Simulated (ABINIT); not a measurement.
The system is Sn2Pt.

```
CELL_PARAMETERS angstrom
0.00000 3.21250 3.21250
3.21250 0.00000 3.21250
3.21250 3.21250 0.00000
ATOMIC_POSITIONS crystal
Pt 0.00000 0.00000 0.00000
Sn 0.75000 0.75000 0.75000
Sn 0.25000 0.25000 0.25000
```

```yaml
Program: ABINIT 10.8.3 (patched build)
Task: single point
Functional: PBE
Potentials_or_basis: JTH PAW PBE v2.0
Cutoff: 599 eV
k_mesh: 7 × 7 × 7
Occupations: fermi-dirac, width 0.05 eV
Spin: no spin polarisation
```

On this cell: pressure 6.4 GPa; largest force zero by symmetry; band gap on the k mesh none (metal or under the smearing width).

The same run follows on a disturbed copy (atoms moved at random, drawn with an rms of 0.05 Å):

```
Pt Sn
1.0
     0.00000    3.21250    3.21250
     3.21250    0.00000    3.21250
     3.21250    3.21250    0.00000
Pt Sn
1 2
Direct
  0.00399 0.99779 0.99208
  0.74753 0.74484 0.75776
  0.24811 0.24053 0.26066
```

**Question.** What does the disturbed cell give?

**Answer.** The energy (extrapolated to zero smearing) moves by +5.9 meV/atom; pressure 6.5 GPa; largest force 0.516 eV/Å; band gap on the k mesh none (metal or under the smearing width).

Forces on the atoms (eV/Å):
```
Pt   0.318  0.282 -0.293
Sn  -0.164 -0.071  0.072
Sn  -0.154 -0.210  0.220
```

Stress tensor (GPa, compression positive):
```
 6.56  0.34 -0.32
 0.34  6.54 -0.02
-0.32 -0.02  6.54
```

Run times: of two timed runs behind this (PBE single point; inputs of 3 atoms), the shorter took 78 s of wall time and the longer 11 min, on one thread of Arm Neoverse V1. Launch command: `abinit run.abi > log 2>&1`. The hosts were shared, so the times are rough.
